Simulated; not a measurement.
# Ta2CN: candidate structures, part 2 of 2

Aim: relax 2 candidate structures of Ta2CN by the same steps and rank them by energy.

DFT PBE, scalar-relativistic, plane waves, PAW. Earlier steps stand in the parts before.

**6. The relaxation (candidate B)**

The input, input.yaml:

```yaml
crystal:
  lattice:
    - [3.146767, 0.0, 0.0]
    - [0.0, 3.146767, 0.0]
    - [0.0, 0.0, 4.4577]
  atoms:
    - { symbol: Ta, position: [0.0, 0.0, 0.0] }
    - { symbol: Ta, position: [0.5, 0.5, 0.5] }
    - { symbol: C, position: [0.0, 0.0, 0.5] }
    - { symbol: "N", position: [0.5, 0.5, 0.0] }
basis:
  ecutwfc: 420
kpoints:
  mp_grid: { grid: [14, 14, 10] }
hamiltonian:
  xc: pbe
scf:
  occupations: { method: gaussian, width: 0.1 }
output:
  forces: true
  stress: true
  eigenvalues: true
relax:
  adjacent_minimum: "off"
  f_tol: 0.01
  max_steps: 80
  cell: { stress_tol: 0.05 }
```

Run with:

```console
$ dft run input.yaml --threads 1 --pin off --max-ram 2560MiB --backend cpu --events-out ev --progress --plain --runs-dir out
```

The log of the run:

```text
Warning: RAYON_NUM_THREADS=1 ignored (pool sized by the plan → 1); use --threads N
Engine: dft, aarch64-unknown-linux-gnu
Pseudopotentials: kind: paw
Pseudopotential: Ta, paw, valence charge 13, recommended cutoff 420 eV (normal), Ta.paw
Pseudopotential: C, paw, valence charge 4, recommended cutoff 420 eV (normal), C.paw
Pseudopotential: N, paw, valence charge 5, recommended cutoff 420 eV (normal), N.paw
Functional definition: PBE
  parameter kappa = 0.804
  parameter beta = 0.06672455060314922
  exchange = pbe_x(kappa = kappa, mu = beta*pi^2/3)
  correlation = pbe_c(beta = beta)
Crystal: 4 atoms, lattice volume = 44.141 Å³
Basis set: ecut = 420 eV, 855 PW (Γ), exchange–correlation on 48×48×60 points (8 copies of the dense FFT grid, shifted against one another)
Bands: 22, of which v1, the nominal top of the filled ones, is band 18 counted from 1 (17 counted from 0)
Symmetry: 16 space group operations
Space group: P4/mmm (ITA 123), of the structure as read, at distance tolerance 3.5e-5 Å
k-points: 216 of 1960
Non-local potential: Ta, projectors of the file, l = 0: 3, l = 1: 2, l = 2: 2, l = 3: 1
Non-local potential: C, projectors of the file, l = 0: 2, l = 1: 2, l = 2: 1
Non-local potential: N, projectors of the file, l = 0: 2, l = 1: 2, l = 2: 1
PAW form: soft (Blöchl's): semilocal exchange-correlation on the pseudo side does not see the compensation charge
PAW one-centre angular grid: Ta, 590 points (default); XC on 64 Gauss nodes
PAW one-centre angular grid: C, 110 points (default); XC on 64 Gauss nodes
PAW one-centre angular grid: N, 110 points (default); XC on 64 Gauss nodes
Initial density: superposition of atomic densities (neutral atoms: chi_scale 0, normalization atom), corrected by the library's trained network
Initial wavefunctions: pseudopotential atomic-orbital guess
Functional: x = pbe(κ = 0.804, μ = 0.2195149727645171), c = pbe(β = 0.06672455060314922)
SCF iter   1: F=—  HF=-20502.380978 eV  |F-HF|=—  |Δ(HF+E_count)|=         —  Δρ=3.21e-3  dr2=7.46e-3  ethr=1.77e-3  ⟨swp⟩=5.1  Hψ=20544  notcnv=0
preconditioner: auto → Kerker (q_TF=auto, 2.625 Å⁻¹)  [metal: Δε(μ)=0.006 eV  Ē_g=9.010 eV  σ=0.100 eV  W_gap=0.03  n_scr=14 (ndim 8)  ℏωp=24.4 eV  f_vac=0.000  D(μ)=1.77/eV (n_scr^D=14)]
SCF iter   2: F=—  HF=-20502.379652 eV  |F-HF|=—  |Δ(HF+E_count)|=   1.33e-3  Δρ=1.31e-3  dr2=6.75e-4  ethr=2.13e-5  ⟨swp⟩=1.2  Hψ=7008  notcnv=0
SCF iter   3: F=—  HF=-20502.379753 eV  |F-HF|=—  |Δ(HF+E_count)|=   1.01e-4  Δρ=5.02e-4  dr2=4.69e-5  ethr=1.93e-6  ⟨swp⟩=2.2  Hψ=5737  notcnv=0
SCF iter   4: F=—  HF=-20502.379880 eV  |F-HF|=—  |Δ(HF+E_count)|=   1.27e-4  Δρ=1.45e-4  dr2=6.12e-6  ethr=1.34e-7  ⟨swp⟩=2.0  Hψ=6567  notcnv=0
SCF iter   5: F=—  HF=-20502.379881 eV  |F-HF|=—  |Δ(HF+E_count)|=   8.69e-7  Δρ=3.15e-5  dr2=1.76e-7  ethr=1.75e-8  ⟨swp⟩=2.0  Hψ=6540  notcnv=0
SCF iter   6: F=-20502.379881 eV  HF=-20502.379881 eV  |F-HF|=8.41e-9  |Δ(HF+E_count)|=   1.30e-7  Δρ=5.26e-6  dr2=1.28e-8  ethr=2.86e-10  ⟨swp⟩=5.7  Hψ=17398  notcnv=0
SCF 1 converged in 6 iterations: F = -20502.379881 eV  dr2 = 1.28e-8
relax step   1: F+E_penalty+E_count = -20502.37988110 eV  Δ(F+E_penalty+E_count) = +0.000e0 eV  max|allowed force component| = 1.849e-29 eV/Å  Δτ_max = 0.0000 Å  P = -1.449 GPa  Ω = 44.141 Å³  (6 SCF iters, dr2 threshold 1.00e-7 eV, accepted)
Crystal: 4 atoms, lattice volume = 43.837 Å³
Initial density: handed on by an earlier stage of this run
Initial wavefunctions: those handed on with the density
iter 1 solved again at ethr=3.41e-6 eV; its pass at ethr=3.10e-3 eV (dr2=1.19e-3 eV) is discarded
SCF iter   1: F=—  HF=-20502.381410 eV  |F-HF|=—  |Δ(HF+E_count)|=         —  Δρ=1.32e-3  dr2=1.11e-3  ethr=3.41e-6  ⟨swp⟩=2.1  Hψ=27754  notcnv=0
preconditioner: auto → Kerker (q_TF=auto, 2.628 Å⁻¹)  [metal: Δε(μ)=0.010 eV  Ē_g=9.070 eV  σ=0.100 eV  W_gap=0.06  n_scr=14 (ndim 8)  ℏωp=24.4 eV  f_vac=0.000  D(μ)=1.76/eV (n_scr^D=14)]
SCF iter   2: F=—  HF=-20502.381180 eV  |F-HF|=—  |Δ(HF+E_count)|=   2.30e-4  Δρ=3.69e-4  dr2=1.08e-4  ethr=3.17e-6  ⟨swp⟩=2.0  Hψ=6473  notcnv=0
SCF iter   3: F=—  HF=-20502.381268 eV  |F-HF|=—  |Δ(HF+E_count)|=   8.83e-5  Δρ=1.53e-4  dr2=1.20e-5  ethr=3.08e-7  ⟨swp⟩=2.0  Hψ=6442  notcnv=0
SCF iter   4: F=—  HF=-20502.381265 eV  |F-HF|=—  |Δ(HF+E_count)|=   2.83e-6  Δρ=5.65e-5  dr2=2.13e-6  ethr=3.42e-8  ⟨swp⟩=2.2  Hψ=7036  notcnv=0
SCF iter   5: F=-20502.381265 eV  HF=-20502.381265 eV  |F-HF|=1.80e-8  |Δ(HF+E_count)|=   4.90e-7  Δρ=1.30e-5  dr2=7.13e-8  ethr=1.14e-9  ⟨swp⟩=6.0  Hψ=20910  notcnv=0
SCF 2 converged in 5 iterations: F = -20502.381265 eV  dr2 = 7.13e-8
relax step   2: F+E_penalty+E_count = -20502.38126497 eV  Δ(F+E_penalty+E_count) = -1.384e-3 eV  max|allowed force component| = 1.934e-28 eV/Å  Δτ_max = 0.0000 Å  P = +0.821 GPa  Ω = 43.837 Å³  energy of the carried Pulay correction = +7.528e-4 eV  (5 SCF iters, dr2 threshold 4.00e-7 eV, accepted)
Crystal: 4 atoms, lattice volume = 43.946 Å³
iter 1 solved again at ethr=4.47e-7 eV; its pass at ethr=3.10e-3 eV (dr2=1.56e-4 eV) is discarded
SCF iter   1: F=—  HF=-20502.381199 eV  |F-HF|=—  |Δ(HF+E_count)|=         —  Δρ=4.83e-4  dr2=1.45e-4  ethr=4.47e-7  ⟨swp⟩=2.1  Hψ=27703  notcnv=0
preconditioner: auto → Kerker (q_TF=auto, 2.627 Å⁻¹)  [metal: Δε(μ)=0.004 eV  Ē_g=9.044 eV  σ=0.100 eV  W_gap=0.02  n_scr=14 (ndim 8)  ℏωp=24.4 eV  f_vac=0.000  D(μ)=1.76/eV (n_scr^D=14)]
SCF iter   2: F=—  HF=-20502.381274 eV  |F-HF|=—  |Δ(HF+E_count)|=   7.57e-5  Δρ=1.29e-4  dr2=1.30e-5  ethr=4.14e-7  ⟨swp⟩=2.0  Hψ=6491  notcnv=0
SCF iter   3: F=—  HF=-20502.381272 eV  |F-HF|=—  |Δ(HF+E_count)|=   2.44e-6  Δρ=5.22e-5  dr2=1.38e-6  ethr=3.71e-8  ⟨swp⟩=2.0  Hψ=6459  notcnv=0
SCF iter   4: F=-20502.381271 eV  HF=-20502.381271 eV  |F-HF|=1.76e-7  |Δ(HF+E_count)|=   3.06e-7  Δρ=1.93e-5  dr2=2.43e-7  ethr=1.14e-9  ⟨swp⟩=5.2  Hψ=19135  notcnv=0
SCF 3 converged in 4 iterations: F = -20502.381271 eV  dr2 = 2.43e-7
relax step   3: F+E_penalty+E_count = -20502.38127130 eV  Δ(F+E_penalty+E_count) = -6.334e-6 eV  max|allowed force component| = 3.451e-29 eV/Å  Δτ_max = 0.0000 Å  P = -0.002 GPa  Ω = 43.946 Å³  energy of the carried Pulay correction = +4.821e-4 eV  (4 SCF iters, dr2 threshold 4.00e-7 eV, accepted)
Initial wavefunctions: pseudopotential atomic-orbital guess (no wavefunctions were taken with the density)
iter 1 solved again at ethr=2.74e-8 eV; its pass at ethr=3.10e-3 eV (dr2=9.59e-6 eV) is discarded
SCF iter   1: F=—  HF=-20502.380683 eV  |F-HF|=—  |Δ(HF+E_count)|=         —  Δρ=2.89e-5  dr2=2.28e-7  ethr=2.74e-8  ⟨swp⟩=3.2  Hψ=35174  notcnv=0
preconditioner: auto → Kerker (q_TF=auto, 2.627 Å⁻¹)  [metal: Δε(μ)=0.007 eV  Ē_g=9.046 eV  σ=0.100 eV  W_gap=0.04  n_scr=14 (ndim 8)  ℏωp=24.4 eV  f_vac=0.000  D(μ)=1.76/eV (n_scr^D=14)]
SCF iter   2: F=—  HF=-20502.380788 eV  |F-HF|=—  |Δ(HF+E_count)|=   1.05e-4  Δρ=1.64e-5  dr2=1.04e-7  ethr=6.51e-10  ⟨swp⟩=2.0  Hψ=8522  notcnv=0
SCF iter   3: F=—  HF=-20502.380788 eV  |F-HF|=—  |Δ(HF+E_count)|=  7.13e-10  Δρ=7.54e-6  dr2=2.03e-8  ethr=2.96e-10  ⟨swp⟩=2.0  Hψ=6683  notcnv=0
SCF iter   4: F=—  HF=-20502.380788 eV  |F-HF|=—  |Δ(HF+E_count)|=   3.92e-9  Δρ=2.71e-6  dr2=1.58e-9  ethr=5.80e-11  ⟨swp⟩=2.0  Hψ=6511  notcnv=0
SCF iter   5: F=—  HF=-20502.380788 eV  |F-HF|=—  |Δ(HF+E_count)|=  4.73e-10  Δρ=1.35e-6  dr2=2.89e-10  ethr=4.51e-12  ⟨swp⟩=2.1  Hψ=7201  notcnv=0
SCF iter   6: F=-20502.380788 eV  HF=-20502.380788 eV  |F-HF|=7.28e-12  |Δ(HF+E_count)|=  2.18e-10  Δρ=9.34e-8  dr2=3.32e-12  ethr=1.00e-12  ⟨swp⟩=3.1  Hψ=18983  notcnv=0
SCF 4 converged in 6 iterations: F = -20502.380788 eV  dr2 = 3.32e-12
relax step   4: F+E_penalty+E_count = -20502.38078827 eV  Δ(F+E_penalty+E_count) = +4.830e-4 eV  max|allowed force component| = 2.645e-29 eV/Å  Δτ_max = 0.0000 Å  P = -0.018 GPa  Ω = 43.946 Å³  stress off target by 3.83e-2 GPa  SCF on the basis re-selected at this cell (its energy is not comparable with the rows above)  (6 SCF iters)
basis re-selected at this cell: Δ(F+E_penalty+E_count) = +4.830e-4 eV, ΔP = -0.016 GPa vs the last step (what re-selecting the basis moved, of the pressure what is left beyond the Pulay correction that the steps carried, after the strain that the cell walked since its last selection, with what the two solves' SCF thresholds leave and, on support functions, any second-order correction that the steps lacked; it is no measure of the basis error at this ecutwfc). This SCF's stress stands 3.83e-2 GPa from its target on what of the cell is left free (relax.cell.stress_tol is 5.00e-2 GPa) and its largest allowed force component is 2.65e-29 eV/Å (relax.f_tol is 1.00e-2 eV/Å): within both
SCF converged after 6 iterations
Free energy (F): -20502.380788 eV
Harris-Foulkes:  -20502.380788 eV  (|F-HF|=7.28e-12)
Internal energy: -20502.371975 eV  (E = F + TS)
E sigma→0 (E₀):  -20502.376382 eV
Entropy (-TS):   -0.008813 eV (-2.203 meV/atom)
Fermi energy:    20.569513 eV
--- Per-component energies (eV) ---
  E_band       = -119.112128
  E_kinetic    = 956.508007
  E_local      = -1157.424737  (includes V_loc(G=0)·N_el)
  E_nonlocal   = 100.552787
  E_hartree    = 390.784695
  E_xc         = -547.897417
  E_vxc        = -547.949799  (∫ρ·V_xc dr)
  E_paw        = -17019.996737  (= ΣΔE_a)
  E_vpaw       = -252.368121  (= ΣTr[D̂ρ^β])
  E_aug_tail   = 0.000358  (compensation charges beyond the density's cutoff)
  E_ewald      = -3224.898931
  E_smearing   = -0.008813  (= −TS)
  E_closure    = 0.000000  (closes the sum)
  Σ components = -20502.380788   (vs F -20502.380788, Δ=0.00e0)
--- Forces (eV/Å), atoms counted from 1 ---
  atom   1  Ta    -0.00000000     0.00000000     0.00000000
  atom   2  Ta     0.00000000     0.00000000     0.00000000
  atom   3  C      0.00000000     0.00000000     0.00000000
  atom   4  N     -0.00000000     0.00000000    -0.00000000
  max |Σ_I F_I| component: 3.30e-29 eV/Å
--- Stress (GPa, compression-positive) ---
       -0.038258       0.000000       0.000000
        0.000000      -0.038258       0.000000
        0.000000       0.000000       0.022159
  P = ⅓ Tr σ = -0.0181 GPa (-0.181 kbar)
--- Band table (eV; the first three rows and the last of 216) ---
  k-point 0: bands = ["-48.6838", "-48.4436", "-15.5070", "-15.1775", "-15.1775", "-14.8582", "-14.7827", "-14.7827", "2.6407", "6.6727", "14.6926", "15.6366", "16.5140", "16.5140", "18.6024", "18.8569", "18.8777", "18.8777", "19.3336", "19.3336", "20.8996", "20.9275"]
  k-point 1: bands = ["-48.6834", "-48.4440", "-15.4933", "-15.1737", "-15.1737", "-14.8765", "-14.7867", "-14.7867", "2.7015", "6.7234", "14.4874", "15.6928", "16.4532", "16.4532", "17.8117", "18.6120", "18.6120", "18.7381", "19.7373", "19.7373", "20.9673", "21.6006"]
  k-point 2: bands = ["-48.6824", "-48.4451", "-15.4532", "-15.1634", "-15.1634", "-14.9285", "-14.7974", "-14.7974", "2.8669", "6.8594", "13.9974", "15.8597", "16.3079", "16.3079", "16.5254", "18.3049", "18.3049", "18.4144", "20.4276", "20.4276", "21.0843", "22.3894"]
  k-point 215: bands = ["-48.6471", "-48.4157", "-15.4598", "-15.4598", "-15.1574", "-15.1574", "-15.1531", "-15.1035", "3.9885", "8.5123", "13.5567", "14.1443", "14.1443", "14.9932", "15.2798", "15.2798", "20.6793", "20.6793", "21.8454", "21.8454", "24.1598", "24.4982"]
--- Relaxed structure (3 steps of the walk, 3 accepted, 1 SCFs on fresh bases) ---
  F+E_penalty+E_count = -20502.38078827 eV   max|allowed force component| = 2.645e-29 eV/Å   (the final SCF, on the basis selected at the relaxed cell)
  cell:  # Å, volume = 43.9463 Å³
    - [3.141547819983666, -4.287114448211214e-35, 0.0]
    - [-4.287114448211214e-35, 3.141547819983666, 0.0]
    - [0.0, 0.0, 4.452814603607607]
  atoms:
    - { symbol: Ta, position: [-4.1091182979372675e-37, -1.3448023520521967e-37, 0.0] }
    - { symbol: Ta, position: [0.5, 0.5, 0.5000000000000001] }
    - { symbol: C, position: [-1.4568692147232132e-36, 4.482674506840656e-38, 0.5000000000000001] }
    - { symbol: N, position: [0.5, 0.5, 0.0] }
```

Run time: 37 s. Hardware: 1 thread of Arm Neoverse V2, shared host; peak memory 0.45 GiB.

Step by step:

| step | energy from step 1 (eV/cell) | largest force component (eV/Å) | pressure (GPa) | volume (Å³) |
| --- | --- | --- | --- | --- |
| 1 | 0.0000 | 0.0000 | -1.45 | 44.14 |
| 2 | -0.0014 | 0.0000 | 0.82 | 43.84 |
| 3 | -0.0014 | 0.0000 | 0.00 | 43.95 |
| 4 | -0.0009 | 0.0000 | -0.02 | 43.95 |

Step 1 is the start. Step 4 repeats the geometry before it on a plane-wave basis chosen anew for that cell, so its energy need not be comparable with the rows above.

|  | before | after | change |
| --- | --- | --- | --- |
| a (Å) | 3.147 | 3.142 | -0.2 % |
| b (Å) | 3.147 | 3.142 | -0.2 % |
| c (Å) | 4.458 | 4.453 | -0.1 % |
| volume (Å³/atom) | 11.04 | 10.99 | -0.4 % |
| shortest distance (Å) | 2.225 | 2.221 | -0.2 % |
| space group (0.01 Å) | P4/mmm | P4/mmm | same |

The run keeps the 16 symmetry operations of the start, so it could not have lowered the symmetry.

**7. Changing settings: n_extra_bands 8, dr2_threshold 1.0e-11**

The input, input.yaml:

```yaml
crystal:
  lattice:
    - [3.14154782, 0.0, 0.0]
    - [0.0, 3.14154782, 0.0]
    - [0.0, 0.0, 4.4528146036]
  atoms:
    - { symbol: Ta, position: [0.0, 0.0, 0.0] }
    - { symbol: Ta, position: [0.5, 0.5, 0.5] }
    - { symbol: C, position: [0.0, 0.0, 0.5] }
    - { symbol: "N", position: [0.5, 0.5, 0.0] }
basis:
  ecutwfc: 420
kpoints:
  mp_grid: { grid: [14, 14, 10] }
hamiltonian:
  xc: pbe
scf:
  occupations: { method: gaussian, width: 0.1 }
  n_extra_bands: 8
  convergence: { dr2_threshold: 1.0e-11 }
output:
  forces: true
  eigenvalues: true
  stress: true
```

Run with:

```console
$ dft run input.yaml --threads 1 --pin off --max-ram 2560MiB --backend cpu --events-out ev --progress --plain --runs-dir out
```

The log of the run (excerpt; [...] marks lines left out):

```text
Warning: RAYON_NUM_THREADS=1 ignored (pool sized by the plan → 1); use --threads N
scf.n_extra_bands = 8 over 18 filled bands (N_el = 35.0): the run solves 26 bands
[...]
[... 5 set-up lines as earlier in the session ...]
[...]
Crystal: 4 atoms, lattice volume = 43.946 Å³
Basis set: ecut = 420 eV, 855 PW (Γ), exchange–correlation on 48×48×60 points (8 copies of the dense FFT grid, shifted against one another)
Bands: 26, of which v1, the nominal top of the filled ones, is band 18 counted from 1 (17 counted from 0)
[... 2 set-up lines as earlier in the session ...]
[...]
SCF iter   9: F=-20502.380788 eV  HF=-20502.380788 eV  |F-HF|=1.46e-11  |Δ(HF+E_count)|=  7.28e-12  Δρ=6.91e-8  dr2=1.28e-12  ethr=1.00e-12  ⟨swp⟩=8.4  Hψ=23290  notcnv=0
[...]
SCF converged after 9 iterations
Free energy (F): -20502.380788 eV
[...]
E sigma→0 (E₀):  -20502.376382 eV
Entropy (-TS):   -0.008813 eV (-2.203 meV/atom)
Fermi energy:    20.569513 eV
[...]
--- Forces (eV/Å), atoms counted from 1 ---
  atom   1  Ta    -0.00000000     0.00000000     0.00000000
  atom   2  Ta     0.00000000     0.00000000     0.00000000
  atom   3  C      0.00000000     0.00000000     0.00000000
  atom   4  N      0.00000000    -0.00000000     0.00000000
[...]
--- Stress (GPa, compression-positive) ---
       -0.038263       0.000000       0.000000
        0.000000      -0.038263       0.000000
        0.000000       0.000000       0.022163
  P = ⅓ Tr σ = -0.0181 GPa (-0.181 kbar)
--- Band table (eV; the first three rows and the last of 216) ---
[... band rows left out ...]
[...]
```

Wall time 10 s (1 thread of Arm Neoverse V2, shared host); peak memory 0.45 GiB.

| run | ending | energy change | pressure (GPa) | gap (eV) | force (eV/Å) | cycles | time |
| --- | --- | --- | --- | --- | --- | --- | --- |
| step 6 | converged | 0 | 0.0 | 0.00 | 0.00 | - | 37 s |
| variant | converged | 0.0 meV/atom | 0.0 | 0.00 | 0.00 | 9 | 10 s |

The changed band count and convergence setting doesn't alter the result here (within 0.5 meV/atom).

**8. What came out**

This closing draws on all 2 parts.

Formation energies count from the elements, computed with the same settings in runs not shown here.

```
candidate                                                                start  space group at the end  atoms  volume (Å³/atom)  energy above the lowest (meV/atom)  gap on the mesh (eV)  formation energy (eV/atom)
        A  structure listed in a database for this formula (I4_1/amd, No. 141)                I4_1/amd      8             11.03                                 0.0                  0.00                      -0.745
        B    structure listed in a database for this formula (P4/mmm, No. 123)                  P4/mmm      4             10.99                                15.3                  0.00                      -0.730
```

In words: The lowest is A, in I4_1/amd; B follows 15 meV/atom higher. Other structures, not tried here, may lie lower. With -0.74 eV/atom the lowest lies under the elements, which doesn't yet make it stable against other compounds of them. The runs treat Ta without spin-orbit coupling. Spin polarisation is off in the runs that give these values; a magnetic solution could lie lower.
